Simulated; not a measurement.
# AgAu (R-3m): a series of runs, part 2 of 2

**5. Band structure, PBEsol, spin-orbit coupling, no magnetisation**

input.yaml reads:

```yaml
crystal:
  lattice:
    - [1.4575878671, 0.8415387474, 4.7306410783]
    - [-1.4575878671, 0.8415387474, 4.7306410783]
    - [0.0, -1.6830774949, 4.7306410783]
  atoms:
    - { symbol: Au, position: [0.5, 0.5, 0.5] }
    - { symbol: Ag, position: [0.0, 0.0, 0.0] }
kpoints:
  mp_grid: { grid: [8, 8, 8] }
  band_path:
    path:
      - [0.0, 0.0, 0.0]
      - [0.5, 0.0, 0.0]
      - [0.5, 0.1877634857, -0.1877634857]
    npoints: 6
scf:
  occupations: { method: fermi_dirac, width: 0.05 }
hamiltonian:
  xc: pbesol
  pseudopotentials: { kind: all_electron, lapw: { basis_error: 0.001 } }
magnetization:
  noncollinear: true
  spin_orbit: true
output:
  forces: true
  stress: true
  eigenvalues: true
```

Potentials or basis: all-electron LAPW, relativistic spinors.

Started as:

```bash
> dft run input.yaml --threads 1 --pin off --max-ram 3072MiB --backend cpu --events-out ev --progress --plain --runs-dir out
```

Standard output:

```text
Warning: RAYON_NUM_THREADS=1 ignored (pool sized by the plan → 1); use --threads N
LAPW: plane waves up to 7.970 Å⁻¹, error target 1.0e-3 eV per atom; Dirac's equation on spinors; Ag in spheres of 1.445 Å, 19 of its electrons in bands; Au in spheres of 1.458 Å, 43 of its electrons in bands (how accurate: hamiltonian.pseudopotentials.lapw.basis_error, Limitations)
Engine: dft, x86_64-unknown-linux-gnu
Pseudopotentials: kind: all_electron
Pseudopotential: Au, LAPW, valence charge 43, lapw/all_electron/dirac/gaussian/Au, Dirac's equation, gaussian nucleus
Pseudopotential: Ag, LAPW, valence charge 19, lapw/all_electron/dirac/gaussian/Ag, Dirac's equation, gaussian nucleus
Functional definition: PBEsol
  exchange = pbesol_x
  correlation = pbesol_c
non-collinear run that drives no moment, with spin-orbit: no starting moment large enough to seed its density (crystal.atoms[].spin), no starting occupations that ask for one, no magnetisation constraint and no magnetic field, so the semilocal B_xc is pinned to zero
Crystal: 2 atoms, lattice volume = 34.816 Å³
Basis set: ecut = 242.01099281404538 eV, 325 PW (Γ), FFT grids on a1−a3, a2−a3, a3, exchange–correlation at level 2
Bands: 76, of which v1, the nominal top of the filled ones, is band 62 counted from 1 (61 counted from 0)
Symmetry: 12 space group operations + 12 with time reversal
Magnetic group: BNS 166.98 (UNI 1328), of the structure as read, at distance tolerance 3.3e-5 Å
k-points: 65 of 512
Non-local potential: Au, projectors of the file, none
Non-local potential: Ag, projectors of the file, none
Initial density: superposition of atomic densities (chi_scale 0.1, normalization cell, long waves kept (reshape's long-wave potential 0.02 eV rms))
Initial wavefunctions: plane waves of lowest kinetic energy (no species holds an atomic orbital)
Functional: x = pbesol(κ = 0.804, μ = 0.12345679012345678), c = pbesol(β = 0.046)
iter 1 solved again at ethr=2.18e-4 eV; its pass at ethr=1.00e-1 eV (dr2=1.35e-1 eV) is discarded
SCF iter   1: F=—  HF=-662691.133620 eV  |F-HF|=—  |Δ(HF+E_count)|=         —  Δρ=2.38e-2  dr2=1.36e-1  dr2_m=0.00e0 (ungated)  ethr=2.18e-4  |M|=0.00e0 ∫|m|=0.00e0 μB  β_m=0.30  ⟨swp⟩=3.0  Hψ=32098  notcnv=0
preconditioner: auto → Kerker (q_TF=auto, 3.004 Å⁻¹)  [metal: Δε(μ)=0.078 eV  Ē_g=13.486 eV  σ=0.050 eV  W_gap=0.37  n_scr=16 (ndim 8)  ℏωp=29.5 eV  f_vac=0.011  D(μ)=1.41/eV (n_scr^D=16)]
spin=Noncollinear: Kerker preconditioning applied to the charge; magnetization (m_x, m_y, m_z) channels mix plain (no charge-response kernel on spin).
SCF iter   2: F=—  HF=-662690.567551 eV  |F-HF|=—  |Δ(HF+E_count)|=   5.66e-1  Δρ=1.18e-2  dr2=3.36e-2  dr2_m=0.00e0 (ungated)  ethr=2.18e-4  |M|=0.00e0 ∫|m|=0.00e0 μB  β_m=0.35  ⟨swp⟩=2.0  Hψ=15082  notcnv=0
SCF iter   3: F=—  HF=-662690.518998 eV  |F-HF|=—  |Δ(HF+E_count)|=   4.86e-2  Δρ=6.95e-3  dr2=1.37e-2  dr2_m=0.00e0 (ungated)  ethr=5.43e-5  |M|=0.00e0 ∫|m|=0.00e0 μB  β_m=0.51  ⟨swp⟩=2.0  Hψ=14218  notcnv=0
SCF iter   4: F=—  HF=-662690.511259 eV  |F-HF|=—  |Δ(HF+E_count)|=   7.74e-3  Δρ=3.17e-3  dr2=3.75e-3  dr2_m=0.00e0 (ungated)  ethr=2.21e-5  |M|=0.00e0 ∫|m|=0.00e0 μB  β_m=0.62  ⟨swp⟩=2.0  Hψ=14154  notcnv=0
SCF iter   5: F=—  HF=-662690.511638 eV  |F-HF|=—  |Δ(HF+E_count)|=   3.79e-4  Δρ=1.65e-3  dr2=1.17e-3  dr2_m=0.00e0 (ungated)  ethr=6.04e-6  |M|=0.00e0 ∫|m|=0.00e0 μB  β_m=0.81  ⟨swp⟩=2.0  Hψ=14196  notcnv=0
SCF iter   6: F=—  HF=-662690.512125 eV  |F-HF|=—  |Δ(HF+E_count)|=   4.87e-4  Δρ=6.45e-4  dr2=2.59e-4  dr2_m=0.00e0 (ungated)  ethr=1.88e-6  |M|=0.00e0 ∫|m|=0.00e0 μB  β_m=0.61  ⟨swp⟩=2.0  Hψ=14182  notcnv=0
iter 7 solved again at ethr=2.95e-8 eV; its pass at ethr=4.19e-7 eV (dr2=1.83e-5 eV) is discarded
SCF iter   7: F=—  HF=-662690.511809 eV  |F-HF|=—  |Δ(HF+E_count)|=   3.16e-4  Δρ=2.72e-4  dr2=1.82e-5  dr2_m=0.00e0 (ungated)  ethr=2.95e-8  |M|=0.00e0 ∫|m|=0.00e0 μB  β_m=0.69  ⟨swp⟩=2.0  Hψ=24240  notcnv=0
SCF iter   8: F=—  HF=-662690.511808 eV  |F-HF|=—  |Δ(HF+E_count)|=   6.67e-7  Δρ=1.03e-4  dr2=2.18e-6  dr2_m=0.00e0 (ungated)  ethr=2.94e-8  |M|=0.00e0 ∫|m|=0.00e0 μB  β_m=0.85  ⟨swp⟩=2.0  Hψ=14200  notcnv=0
SCF iter   9: F=—  HF=-662690.511808 eV  |F-HF|=—  |Δ(HF+E_count)|=   4.90e-7  Δρ=1.73e-5  dr2=1.00e-7  dr2_m=0.00e0 (ungated)  ethr=3.52e-9  |M|=0.00e0 ∫|m|=0.00e0 μB  β_m=0.92  ⟨swp⟩=2.0  Hψ=14200  notcnv=0
SCF iter  10: F=-662690.511808 eV  HF=-662690.511808 eV  |F-HF|=1.75e-9  |Δ(HF+E_count)|=   6.17e-9  Δρ=4.39e-6  dr2=7.10e-9  dr2_m=0.00e0 (ungated)  ethr=1.62e-10  |M|=0.00e0 ∫|m|=0.00e0 μB  ⟨swp⟩=2.0  Hψ=14200  notcnv=0
SCF 1 converged in 10 iterations: F = -662690.511808 eV  dr2 = 7.10e-9
NSCF: frozen V_eff on 13 k-points
SCF converged after 10 iterations
Magnetization: |M| = 0.0000 μB,  M = (+0.0000, +0.0000, +0.0000) μB
Absolute magnetization: 0.0000 μB (∫|m|)
  site 0: m = (+0.0000, +0.0000, +0.0000) μB, |m| = 0.0000 μB  (R = 1.46 Å)
  site 1: m = (+0.0000, +0.0000, +0.0000) μB, |m| = 0.0000 μB  (R = 1.45 Å)
Free energy (F): -662690.511808 eV
Harris-Foulkes:  -662690.511808 eV  (|F-HF|=1.75e-9)
Internal energy: -662690.504523 eV  (E = F + TS)
E sigma→0 (E₀):  -662690.508165 eV
Entropy (-TS):   -0.007286 eV (-3.643 meV/atom)
Fermi energy:    21.133439 eV
--- Per-component energies (eV) ---
  E_band       = -4167.203892
  E_kinetic    = 746042.035934
  E_xc         = -13800.171492
  E_electrostatic = -1394932.368964  (all electrons and nuclei)
  E_smearing   = -0.007286  (= −TS)
  E_closure    = 0.000000  (closes the sum)
  E_atoms      = -662683.072498  (free atoms, spherical and without spin; not in F)
  Σ components = -662690.511808   (vs F -662690.511808, Δ=0.00e0)
  Basis errors (estimates in eV, not in F): energy 1.9e-4 per atom: plane waves 1.7e-4 (1.2e-4 summed), levels above the bands 3.0e-139, relativity 1.0e-7, radial functions 2.4e-5, core shells 4.8e-7; eigenvalues (radial functions only) 9.0e-6; not estimated: angular momenta, meshes, grids; target (lapw.basis_error) 1.0e-3; muffin-tin radii Ag 1.445 Å, Au 1.458 Å
--- Forces (eV/Å), atoms counted from 1 ---
  atom   1  Au     0.00000000     0.00000000    -0.00000000
  atom   2  Ag     0.00000000     0.00000000     0.00000000
  max |Σ_I F_I| component: 6.57e-30 eV/Å
--- Stress (GPa, compression-positive) ---
       -5.183354      -0.000000       0.000000
       -0.000000      -5.183354       0.000000
        0.000000       0.000000      -5.359061
  P = ⅓ Tr σ = -5.2419 GPa (-52.419 kbar)
--- Band table (eV; the first three rows and the last of 65) ---
  k-point 0: bands = ["-311.8161", "-311.8161", "-311.8058", "-311.8058", "-293.7228", "-293.7228", "-293.7122", "-293.7122", "-293.7072", "-293.7072", "-84.0690", "-84.0690", "-70.5349", "-70.5349", "-59.1247", "-59.1247", "-59.1138", "-59.1138", "-59.1095", "-59.1095", "-55.3132", "-55.3132", "-55.3056", "-55.3056", "-55.2977", "-55.2977", "-55.2965", "-55.2965", "-47.7989", "-47.7989", "-37.5659", "-37.5659", "-32.4549", "-32.4549", "-32.4101", "-32.4101", "-31.1924", "-31.1924", "-31.1230", "-31.1230", "12.3472", "12.3472", "14.5810", "14.5810", "15.9469", "15.9469", "16.2208", "16.2208", "16.3394", "16.3394", "16.7993", "16.7993", "16.9950", "16.9950", "17.8199", "17.8199", "18.0384", "18.0384", "18.6825", "18.6825", "19.2502", "19.2502", "20.5125", "20.5125", "24.6059", "24.6059", "35.4984", "35.4984", "36.3811", "36.3811", "37.6367", "37.6367", "38.7254", "38.7254", "39.4460", "39.4460"]
  k-point 1: bands = ["-311.8161", "-311.8161", "-311.8058", "-311.8058", "-293.7228", "-293.7228", "-293.7122", "-293.7122", "-293.7072", "-293.7072", "-84.0680", "-84.0680", "-70.5334", "-70.5334", "-59.1247", "-59.1247", "-59.1138", "-59.1138", "-59.1095", "-59.1095", "-55.3132", "-55.3132", "-55.3056", "-55.3056", "-55.2977", "-55.2977", "-55.2965", "-55.2965", "-47.8027", "-47.8027", "-37.5708", "-37.5708", "-32.4572", "-32.4572", "-32.4213", "-32.4213", "-31.1978", "-31.1978", "-31.1410", "-31.1410", "12.8133", "12.8133", "14.8697", "14.8697", "15.9395", "15.9395", "16.2140", "16.2140", "16.3851", "16.3851", "16.8828", "16.8828", "17.0312", "17.0312", "17.6518", "17.6518", "18.0085", "18.0085", "18.0871", "18.0871", "18.9257", "18.9257", "21.8344", "21.8344", "24.8025", "24.8025", "34.8311", "34.8311", "36.4871", "36.4871", "36.6461", "36.6461", "37.5705", "37.5705", "37.9352", "37.9352"]
  k-point 2: bands = ["-311.8161", "-311.8161", "-311.8058", "-311.8058", "-293.7228", "-293.7228", "-293.7122", "-293.7122", "-293.7072", "-293.7072", "-84.0656", "-84.0656", "-70.5298", "-70.5298", "-59.1247", "-59.1247", "-59.1138", "-59.1138", "-59.1095", "-59.1095", "-55.3132", "-55.3132", "-55.3056", "-55.3056", "-55.2978", "-55.2978", "-55.2965", "-55.2965", "-47.8117", "-47.8117", "-37.5826", "-37.5826", "-32.4701", "-32.4701", "-32.4406", "-32.4406", "-31.2218", "-31.2218", "-31.1730", "-31.1730", "13.9995", "13.9995", "15.3734", "15.3734", "15.8273", "15.8273", "16.0255", "16.0255", "16.5222", "16.5222", "16.8420", "16.8420", "17.2783", "17.2783", "17.4073", "17.4073", "17.8067", "17.8067", "18.3339", "18.3339", "18.7744", "18.7744", "23.3155", "23.3155", "26.0398", "26.0398", "30.6482", "30.6482", "33.9770", "33.9770", "36.0768", "36.0768", "37.0419", "37.0419", "37.6112", "37.6112"]
  k-point 64: bands = ["-311.8161", "-311.8161", "-311.8058", "-311.8058", "-293.7228", "-293.7228", "-293.7122", "-293.7122", "-293.7072", "-293.7072", "-84.0690", "-84.0690", "-70.5349", "-70.5349", "-59.1247", "-59.1247", "-59.1138", "-59.1138", "-59.1095", "-59.1095", "-55.3132", "-55.3132", "-55.3056", "-55.3056", "-55.2977", "-55.2977", "-55.2965", "-55.2965", "-47.7989", "-47.7989", "-37.5658", "-37.5658", "-32.4505", "-32.4505", "-32.4099", "-32.4099", "-31.1980", "-31.1980", "-31.1232", "-31.1232", "13.3803", "13.3803", "14.8416", "14.8416", "16.1169", "16.1169", "16.2840", "16.2840", "16.4632", "16.4632", "16.5761", "16.5761", "16.9468", "16.9468", "17.5147", "17.5147", "17.5995", "17.5995", "17.8149", "17.8149", "18.2264", "18.2264", "18.7781", "18.7781", "31.8429", "31.8429", "32.6134", "32.6134", "36.4832", "36.4832", "37.6982", "37.6982", "39.2933", "39.2933", "40.6380", "40.6380"]
```

Run time: 6.5 min. Hardware: 1 thread of Intel Xeon at 2.50GHz (Skylake/Cascade Lake), shared host; peak memory 0.9 GiB.

Results:

| Quantity | Value |
| --- | --- |
| Free energy | -662690.5118 eV |
| Pressure | -5.2 GPa |
| Band gap along the path | none (metal or under the smearing width) |

Stress tensor (GPa, compression positive):
```
-5.18  0.00  0.00
 0.00 -5.18  0.00
 0.00  0.00 -5.36
```

Levels at the corners of the path, in eV from the Fermi level:
```csv
point,band 56,band 57,band 58,band 59,band 60,band 61,band 62,band 63,band 64,band 65
Γ,-3.31,-3.10,-3.10,-2.45,-2.45,-1.88,-1.88,-0.62,-0.62,3.47
L,-3.13,-2.74,-2.74,-1.71,-1.71,0.72,0.72,1.25,1.25,5.70
B1,-3.35,-2.59,-2.59,-2.14,-2.14,2.80,2.80,3.49,3.49,3.98
```

Caveat: the k mesh is thin for a metal, which can move the energy by tens of meV per atom.
